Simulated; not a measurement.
# AlP (210): surface energy and levels, part 2 of 2

Aim: for AlP, cut the (210) surface, relax it and get its surface energy and levels.

DFT PBEsol, scalar-relativistic, plane waves, PAW. Earlier steps stand in the parts before.

### Step 4. All atoms of the slab relaxed

The COD entry's cell or inner coordinates are ideal or old and differ from later refinements, so a difference from it is no clean test against experiment.

Input file input.yaml:

```yaml
crystal:
  lattice:
    - [5.4703454645, 0.0, 0.0]
    - [-2.7351727322, 6.1160321595, 0.0]
    - [0.0, 0.0, 26.0088578871]
  atoms:
    - { symbol: Al, position: [0.7, 0.4, 0.2883632966] }
    - { symbol: P, position: [0.8, 0.1, 0.3118784858] }
    - { symbol: Al, position: [0.4, 0.8, 0.3353936751] }
    - { symbol: P, position: [0.5, 0.5, 0.3589088644] }
    - { symbol: Al, position: [0.1, 0.2, 0.3824240536] }
    - { symbol: P, position: [0.2, 0.9, 0.4059392429] }
    - { symbol: Al, position: [0.8, 0.6, 0.4294544322] }
    - { symbol: P, position: [0.9, 0.3, 0.4529696215] }
    - { symbol: Al, position: [0.5, 0.0, 0.4764848107] }
    - { symbol: P, position: [0.6, 0.7, 0.5] }
    - { symbol: Al, position: [0.2, 0.4, 0.5235151893] }
    - { symbol: P, position: [0.3, 0.1, 0.5470303785] }
    - { symbol: Al, position: [0.9, 0.8, 0.5705455678] }
    - { symbol: P, position: [0.0, 0.5, 0.5940607571] }
    - { symbol: Al, position: [0.6, 0.2, 0.6175759464] }
    - { symbol: P, position: [0.7, 0.9, 0.6410911356] }
    - { symbol: Al, position: [0.3, 0.6, 0.6646063249] }
    - { symbol: P, position: [0.4, 0.3, 0.6881215142] }
    - { symbol: Al, position: [0.0, 0.0, 0.7116367034] }
basis:
  ecutwfc: 420
kpoints:
  mp_grid: { grid: [6, 5, 1] }
hamiltonian:
  xc: pbesol
scf:
  occupations: { method: gaussian, width: 0.05 }
output:
  forces: true
  eigenvalues: true
relax:
  adjacent_minimum: "off"
  f_tol: 0.02
  max_steps: 60
efield:
  axis: 3
  dipole_correction: true
```

What it wrote:

```text
Warning: RAYON_NUM_THREADS=2 ignored (pool sized by the plan → 2); use --threads N
Engine: dft, x86_64-unknown-linux-gnu
Pseudopotentials: kind: paw
Pseudopotential: Al, paw, valence charge 3, recommended cutoff 420 eV (normal), Al.paw
Pseudopotential: P, paw, valence charge 5, recommended cutoff 420 eV (normal), P.paw
Functional definition: PBEsol
  exchange = pbesol_x
  correlation = pbesol_c
Crystal: 19 atoms, lattice volume = 870.173 Å³
Basis set: ecut = 420 eV, 16971 PW (Γ), exchange–correlation on 80×90×360 points (8 copies of the dense FFT grid, shifted against one another)
Bands: 57, of which v1, the nominal top of the filled ones, is band 38 counted from 1 (37 counted from 0)
Symmetry: 1 space group operations
k-points: 16 of 30 (time reversal used)
Non-local potential: Al, projectors of the file, l = 0: 2, l = 1: 2, l = 2: 1
Non-local potential: P, projectors of the file, l = 0: 2, l = 1: 2, l = 2: 2
PAW form: soft (Blöchl's): semilocal exchange-correlation on the pseudo side does not see the compensation charge
PAW frozen core: Al, regenerated for the run's functional, and the local potential with it (the file was generated under x = pbe(κ = 0.804, μ = 0.2195149727645171), c = pbe(β = 0.06672455060314922))
PAW frozen core: P, regenerated for the run's functional, and the local potential with it (the file was generated under x = pbe(κ = 0.804, μ = 0.2195149727645171), c = pbe(β = 0.06672455060314922))
PAW one-centre angular grid: Al, 110 points (default); XC on 64 Gauss nodes
PAW one-centre angular grid: P, 110 points (default); XC on 64 Gauss nodes
Initial density: superposition of atomic densities (neutral atoms: chi_scale 0, normalization atom), corrected by the library's trained network
Initial wavefunctions: pseudopotential atomic-orbital guess
Functional: x = pbesol(κ = 0.804, μ = 0.12345679012345678), c = pbesol(β = 0.046)
SCF iter   1: F=—  HF=-11908.121537 eV  |F-HF|=—  |Δ(HF+E_count)|=         —  Δρ=3.04e-3  dr2=1.84e-1  ethr=1.77e-3  p=-0.000 e·Å  D=-3.79e-14 V/Å  ΔV_dip=0.00 eV  dr2_dipole=5.06e-8  V_vac-E_F(+/−)=4.61/4.61 eV  ⟨swp⟩=9.1  Hψ=5560  notcnv=0  defer=115
efield: sawtooth ramp at fractional position 0.9500 (placed from the atoms, in the widest stretch of the axis that holds none; the zero of the levels goes with the place), width 0.1000; the density the first Hamiltonian is built on has a dipole p = -0.000 e·Å; the dipole correction subtracts the counter field D = -3.79e-14 V/Å, which shifts the + side's vacuum level by +0.00 eV against the − side's; the planar-averaged density in the ramp window peaks in size at 2.0e-5 e/Å³
preconditioner: auto → LDOS  [metal: Δε(μ)=0.016 eV  Ē_g=7.710 eV  σ=0.050 eV  W_gap=0.18  n_scr=84 (ndim 8)  ℏωp=10.9 eV  f_vac=0.451  D(μ)=10.39/eV (n_scr^D=58)  β→1.0]
SCF iter   2: F=—  HF=-11908.097917 eV  |F-HF|=—  |Δ(HF+E_count)|=   2.36e-2  Δρ=1.68e-3  dr2=7.96e-2  ethr=2.45e-4  p=-0.001 e·Å  D=-1.56e-4 V/Å  ΔV_dip=0.00 eV  dr2_dipole=1.90e-8  V_vac-E_F(+/−)=4.58/4.58 eV  ⟨swp⟩=3.0  Hψ=1659  notcnv=0  defer=226
SCF iter   3: F=—  HF=-11908.090988 eV  |F-HF|=—  |Δ(HF+E_count)|=   6.93e-3  Δρ=3.84e-4  dr2=3.40e-3  ethr=1.06e-4  p=-0.000 e·Å  D=-4.19e-5 V/Å  ΔV_dip=0.00 eV  dr2_dipole=6.09e-9  V_vac-E_F(+/−)=4.60/4.60 eV  ⟨swp⟩=2.2  Hψ=1146  notcnv=0  defer=226
SCF iter   4: F=—  HF=-11908.091240 eV  |F-HF|=—  |Δ(HF+E_count)|=   2.52e-4  Δρ=2.21e-4  dr2=2.31e-3  ethr=4.53e-6  p=-0.000 e·Å  D=-4.45e-5 V/Å  ΔV_dip=0.00 eV  dr2_dipole=3.26e-7  V_vac-E_F(+/−)=4.60/4.60 eV  ⟨swp⟩=2.8  Hψ=1824  notcnv=0  defer=226
SCF iter   5: F=—  HF=-11908.091073 eV  |F-HF|=—  |Δ(HF+E_count)|=   1.66e-4  Δρ=1.22e-4  dr2=8.49e-4  ethr=3.08e-6  p=-0.000 e·Å  D=-3.26e-5 V/Å  ΔV_dip=0.00 eV  dr2_dipole=7.61e-7  V_vac-E_F(+/−)=4.60/4.59 eV  ⟨swp⟩=2.6  Hψ=1168  notcnv=0  defer=226
SCF iter   6: F=—  HF=-11908.091018 eV  |F-HF|=—  |Δ(HF+E_count)|=   5.56e-5  Δρ=7.73e-5  dr2=2.96e-4  ethr=1.13e-6  p=-0.000 e·Å  D=-2.28e-5 V/Å  ΔV_dip=0.00 eV  dr2_dipole=3.78e-7  V_vac-E_F(+/−)=4.60/4.59 eV  ⟨swp⟩=2.8  Hψ=1095  notcnv=0  defer=226
SCF iter   7: F=—  HF=-11908.090977 eV  |F-HF|=—  |Δ(HF+E_count)|=   4.10e-5  Δρ=4.22e-5  dr2=8.28e-5  ethr=3.95e-7  p=-0.000 e·Å  D=-2.23e-5 V/Å  ΔV_dip=0.00 eV  dr2_dipole=3.26e-7  V_vac-E_F(+/−)=4.60/4.60 eV  ⟨swp⟩=2.9  Hψ=1131  notcnv=0  defer=226
SCF iter   8: F=—  HF=-11908.090966 eV  |F-HF|=—  |Δ(HF+E_count)|=   1.07e-5  Δρ=1.78e-5  dr2=1.10e-5  ethr=1.10e-7  p=-0.000 e·Å  D=-2.38e-5 V/Å  ΔV_dip=0.00 eV  dr2_dipole=2.58e-7  V_vac-E_F(+/−)=4.60/4.60 eV  ⟨swp⟩=2.6  Hψ=1133  notcnv=0  defer=226
SCF iter   9: F=-11908.090966 eV  HF=-11908.090967 eV  |F-HF|=6.97e-7  |Δ(HF+E_count)|=   9.72e-7  Δρ=7.71e-6  dr2=1.77e-6  ethr=1.33e-8  p=-0.000 e·Å  D=-2.77e-5 V/Å  ΔV_dip=0.00 eV  dr2_dipole=1.74e-7  V_vac-E_F(+/−)=4.60/4.60 eV  ⟨swp⟩=21.8  Hψ=6661  notcnv=0
SCF 1 converged in 9 iterations: F = -11908.090966 eV  dr2 = 1.77e-6
relax step   1: F+E_penalty+E_count = -11908.09096641 eV  Δ(F+E_penalty+E_count) = +0.000e0 eV  max|allowed force component| = 9.474e-1 eV/Å  Δτ_max = 0.0000 Å  (9 SCF iters, dr2 threshold 1.00e-5 eV, accepted)
[... from here on, the SCF cycles and remarks between the steps are left out ...]
relax step   2: F+E_penalty+E_count = -11908.76990482 eV  Δ(F+E_penalty+E_count) = -6.789e-1 eV  max|allowed force component| = 7.748e-1 eV/Å  Δτ_max = 0.1949 Å  (7 SCF iters, dr2 threshold 5.61e-5 eV, accepted)
relax step   3: F+E_penalty+E_count = -11909.27389455 eV  Δ(F+E_penalty+E_count) = -5.040e-1 eV  max|allowed force component| = 7.821e-1 eV/Å  Δτ_max = 0.1951 Å  (9 SCF iters, dr2 threshold 3.75e-5 eV, accepted)
relax step   4: F+E_penalty+E_count = -11909.67206666 eV  Δ(F+E_penalty+E_count) = -3.982e-1 eV  max|allowed force component| = 6.921e-1 eV/Å  Δτ_max = 0.2000 Å  (8 SCF iters, dr2 threshold 1.00e-4 eV, accepted)
relax step   5: F+E_penalty+E_count = -11910.02370246 eV  Δ(F+E_penalty+E_count) = -3.516e-1 eV  max|allowed force component| = 5.280e-1 eV/Å  Δτ_max = 0.1951 Å  (8 SCF iters, dr2 threshold 1.00e-4 eV, accepted)
relax step   6: F+E_penalty+E_count = -11910.24924208 eV  Δ(F+E_penalty+E_count) = -2.255e-1 eV  max|allowed force component| = 3.014e-1 eV/Å  Δτ_max = 0.1930 Å  (7 SCF iters, dr2 threshold 1.00e-4 eV, accepted)
relax step   7: F+E_penalty+E_count = -11910.29262562 eV  Δ(F+E_penalty+E_count) = -4.338e-2 eV  max|allowed force component| = 1.528e-1 eV/Å  Δτ_max = 0.1206 Å  (8 SCF iters, dr2 threshold 2.96e-5 eV, accepted)
relax step   8: F+E_penalty+E_count = -11910.30674958 eV  Δ(F+E_penalty+E_count) = -1.412e-2 eV  max|allowed force component| = 8.575e-2 eV/Å  Δτ_max = 0.0490 Å  (7 SCF iters, dr2 threshold 6.00e-6 eV, accepted)
relax step   9: F+E_penalty+E_count = -11910.30853300 eV  Δ(F+E_penalty+E_count) = -1.783e-3 eV  max|allowed force component| = 2.199e-2 eV/Å  Δτ_max = 0.0118 Å  (7 SCF iters, dr2 threshold 1.89e-6 eV, accepted)
relax step  10: F+E_penalty+E_count = -11910.30880625 eV  Δ(F+E_penalty+E_count) = -2.733e-4 eV  max|allowed force component| = 1.965e-2 eV/Å  Δτ_max = 0.0212 Å  (10 SCF iters, accepted)
SCF converged after 10 iterations
Free energy (F): -11910.308806 eV
Harris-Foulkes:  -11910.308806 eV  (|F-HF|=1.06e-9)
Internal energy: -11910.289727 eV  (E = F + TS)
E sigma→0 (E₀):  -11910.299266 eV
Entropy (-TS):   -0.019080 eV (-1.004 meV/atom)
Fermi energy:    -0.434296 eV
Dipole field:    D = 0.000524 V/Å  (p = 0.002518 e·Å, saw-weighted, corrected)
Work function:   Φ+ = 5.0713 eV   Φ− = 5.0849 eV
Levels:          The Fermi level and band energies are counted from a zero that moves with the ramp; work functions are not
--- Per-component energies (eV) ---
  E_band       = -374.279594
  E_kinetic    = 848.954658
  E_local      = -21506.288152  (includes V_loc(G=0)·N_el)
  E_nonlocal   = 413.406574
  E_hartree    = 10400.732537
  E_xc         = -934.299269
  E_vxc        = -826.199016  (∫ρ·V_xc dr)
  E_paw        = -9535.208381  (= ΣΔE_a)
  E_vpaw       = -105.624760  (= ΣTr[D̂ρ^β])
  E_aug_tail   = 0.000003  (compensation charges beyond the density's cutoff)
  E_efield     = 0.000001  (sawtooth field / dipole correction)
  E_vefield    = -0.000005  (∫n·V_field dr)
  E_ewald      = 8401.806047
  E_core_change = 0.606255  (= ΣΔE_core)
  E_smearing   = -0.019080  (= −TS)
  E_closure    = 0.000000  (closes the sum)
  Σ components = -11910.308806   (vs F -11910.308806, Δ=0.00e0)
--- Forces (eV/Å), atoms counted from 1 ---
  atom   1  Al    -0.00089986     0.01157470    -0.00500297
  atom   2  P      0.00149458     0.00965010    -0.00206096
  atom   3  Al     0.00388131    -0.00412711     0.01822664
  atom   4  P      0.00810852     0.00278355     0.00251323
  atom   5  Al    -0.00054552    -0.01584141    -0.00390205
  atom   6  P     -0.00554142    -0.00673471    -0.00786604
  atom   7  Al    -0.00501857     0.00219315     0.00129850
  atom   8  P     -0.00146890    -0.00212924     0.00279272
  atom   9  Al     0.00116928    -0.00678201    -0.00351468
  atom  10  P     -0.00291380    -0.00001354     0.00006170
  atom  11  Al     0.00156560     0.00704146     0.00362947
  atom  12  P     -0.00143131     0.00158752    -0.00318950
  atom  13  Al    -0.00490809    -0.00220900    -0.00136388
  atom  14  P     -0.00550944     0.00693039     0.00815333
  atom  15  Al    -0.00037385     0.01553180     0.00363826
  atom  16  P      0.00780511    -0.00271277    -0.00196731
  atom  17  Al     0.00478478     0.00351999    -0.01964889
  atom  18  P      0.00098678    -0.00916925     0.00314275
  atom  19  Al    -0.00120249    -0.01109776     0.00503907
  max |Σ_I F_I| component: 2.06e-5 eV/Å
--- Band table (eV; the first three rows and the last of 16) ---
  k-point 0: bands = ["-12.1367", "-11.6356", "-10.8694", "-10.2303", "-10.0942", "-10.0732", "-10.0223", "-9.6436", "-9.6013", "-5.9559", "-5.7896", "-5.6560", "-5.6211", "-5.4300", "-4.9876", "-4.7114", "-4.5037", "-4.1351", "-4.1312", "-4.0976", "-3.7639", "-3.5761", "-3.4336", "-3.1387", "-3.0662", "-2.9301", "-2.6897", "-2.6554", "-2.2978", "-2.1364", "-1.8466", "-1.6794", "-1.5050", "-1.2812", "-1.1088", "-0.9398", "-0.8697", "-0.3320", "0.9759", "1.5537", "1.7291", "1.8517", "2.3428", "2.3532", "2.7816", "2.8285", "3.1281", "3.2661", "3.3138", "3.6270", "3.7173", "3.7272", "3.8062", "3.8698", "4.1430", "4.2446", "4.2504"]
[... 3 lines left out ...]
--- Relaxed structure (10 steps of the walk, 10 accepted, 0 SCFs on fresh bases) ---
  F+E_penalty+E_count = -11910.30880625 eV   max|allowed force component| = 1.965e-2 eV/Å
  atoms:
    - { symbol: Al, position: [0.8487356016167638, 0.4467150480375086, 0.31719228470758165] }
    - { symbol: P, position: [0.7861414137565801, 0.08234673898168532, 0.30522540317613556] }
    - { symbol: Al, position: [0.37915848214463027, 0.7985797794769681, 0.3374553760342327] }
    - { symbol: P, position: [0.4854303444219226, 0.49513654844194965, 0.3567667466523454] }
    - { symbol: Al, position: [0.0734645194880969, 0.1818085152399068, 0.3777989835912976] }
    - { symbol: P, position: [0.18078839366023414, 0.8971852349002537, 0.40840129797243274] }
    - { symbol: Al, position: [0.7773951683980882, 0.597213064546601, 0.4302593846722926] }
    - { symbol: P, position: [0.8905070731009718, 0.2985987840754811, 0.45067016007730615] }
    - { symbol: Al, position: [0.48919713431975637, 0.005603934617720084, 0.4773270422723563] }
    - { symbol: P, position: [0.5794753704892338, 0.7000254559438762, 0.5000388764077802] }
    - { symbol: Al, position: [0.18359422143980178, 0.39433105640031907, 0.5226212267374315] }
    - { symbol: P, position: [0.2919333898002121, 0.1013746159701984, 0.5493323199067214] }
    - { symbol: Al, position: [0.880196909150302, 0.8028489132418187, 0.5698034047137136] }
    - { symbol: P, position: [-0.016246544142018704, 0.5027916351793871, 0.5915898346838363] }
    - { symbol: Al, position: [0.5917426278130551, 0.2182569654565757, 0.62214293335516] }
    - { symbol: P, position: [0.6902336428597393, 0.9048847003375853, 0.6433919125865402] }
    - { symbol: Al, position: [0.28099293847965495, 0.600751679376011, 0.6624365436472882] }
    - { symbol: P, position: [0.40471075640624, 0.31784920168042413, 0.6948302845514618] }
    - { symbol: Al, position: [0.10254855679673615, -0.046301871904268876, 0.6827159842540884] }
```

It took 9.8 min on 2 threads of an x86-64 CPU, shared host; peak memory 1.5 GiB.

Relaxation path:

| step | E - E(step 1) (eV/cell) | largest force component (eV/Å) |
| --- | --- | --- |
| 1 | 0.0000 | 0.9474 |
| 2 | -0.6789 | 0.7748 |
| 3 | -1.1829 | 0.7821 |
| 4 | -1.5811 | 0.6921 |
| 5 | -1.9327 | 0.5280 |
| 6 | -2.1583 | 0.3014 |
| 7 | -2.2017 | 0.1528 |
| 8 | -2.2158 | 0.0858 |
| 9 | -2.2176 | 0.0220 |
| 10 | -2.2178 | 0.0196 |

Step 1 is the start.

This gives work function 5.07 eV.

Plane-averaged electrostatic potential energy of an electron across the slab, counted from the Fermi level:

(z (Å), V (eV)): (2.02, 5.09), (2.60, 5.09), (2.89, 5.09), (3.47, 5.09), (3.76, 5.08), (4.33, 5.08), (4.62, 5.08), (5.20, 5.07), (5.49, 5.06), (6.07, 4.97), (6.65, 4.52), (6.94, 3.85), (7.51, -0.20), (7.80, -2.51), (8.38, -3.66), (8.67, -3.57), (9.25, -4.76), (9.54, -3.79), (10.11, -2.16), (10.40, -3.18), (10.98, -3.06), (11.56, -3.66), (11.85, -3.80), (12.43, -2.24), (12.72, -3.20), (13.29, -3.21), (13.58, -2.25), (14.16, -3.80), (14.45, -3.66), (15.03, -3.07), (15.61, -3.20), (15.89, -2.17), (16.47, -3.80), (16.76, -4.78), (17.34, -3.60), (17.63, -3.67), (18.21, -2.52), (18.50, -0.21), (19.07, 3.84), (19.36, 4.51), (19.94, 4.96), (20.52, 5.05), (20.81, 5.06), (21.39, 5.07), (21.67, 5.07), (22.25, 5.07), (22.54, 5.07), (23.12, 5.07), (23.41, 5.07), (23.99, 5.07)

### Step 5. Surface energy and levels of (210)

|  | as cut | relaxed |
| --- | --- | --- |
| gap of the slab on the mesh | none (metal or semimetal) | none (metal or semimetal) |
| work function | 4.60 eV | 5.07 eV |
| bulk valence top under the vacuum level | 5.50 eV | n/a |
| bulk conduction bottom under the vacuum level | 4.05 eV | n/a |
| dipole along +c (e·Å/cell) | -0.001 | 0.003 |

The bulk's band edges are placed through the mean potential in the slab's middle.

How the layers moved (bottom to top):

| plane | atoms | spacing to the next, as cut (Å) | relaxed (Å) | change (%) | rumpling (Å) |
| --- | --- | --- | --- | --- | --- |
| 1 | Al | 0.612 | -0.311 | -150.9 | 0.000 |
| 2 | P | 0.612 | 0.838 | +37.1 | 0.000 |
| 3 | Al | 0.612 | 0.502 | -17.9 | 0.000 |
| 4 | P | 0.612 | 0.547 | -10.6 | 0.000 |
| 5 | Al | 0.612 | 0.796 | +30.1 | 0.000 |
| 6 | P | 0.612 | 0.569 | -7.0 | 0.000 |
| 7 | Al | 0.612 | 0.531 | -13.2 | 0.000 |
| 8 | P | 0.612 | 0.693 | +13.4 | 0.000 |
| 9 | Al | 0.612 | 0.591 | -3.4 | 0.000 |
| 10 | P | 0.612 | 0.587 | -4.0 | 0.000 |
| 11 | Al | 0.612 | 0.695 | +13.6 | 0.000 |
| 12 | P | 0.612 | 0.532 | -12.9 | 0.000 |
| 13 | Al | 0.612 | 0.567 | -7.4 | 0.000 |
| 14 | P | 0.612 | 0.795 | +29.9 | 0.000 |
| 15 | Al | 0.612 | 0.553 | -9.6 | 0.000 |
| 16 | P | 0.612 | 0.495 | -19.0 | 0.000 |
| 17 | Al | 0.612 | 0.843 | +37.8 | 0.000 |
| 18 | P | 0.612 | -0.315 | -151.5 | 0.000 |
| 19 | Al |  |  |  | 0.000 |

### Step 6. Outcome

This closing draws on all 2 parts.

| quantity | value |
| --- | --- |
| slab (210), cut with Al on top | not stoichiometric |
| work function, (210), cut with Al on top | 5.07 eV |

The slab's composition (Al10P9) differs from the bulk's, so its surface energy depends on the chemical potentials and is not given. The bulk has a gap of 1.45 eV, yet the slab is metallic: the cut is polar or leaves open shells, and a real surface would compensate by reconstruction or adsorbates. Inner planes relax by over 3 % too, so the slab is too thin to hold a bulk-like region.
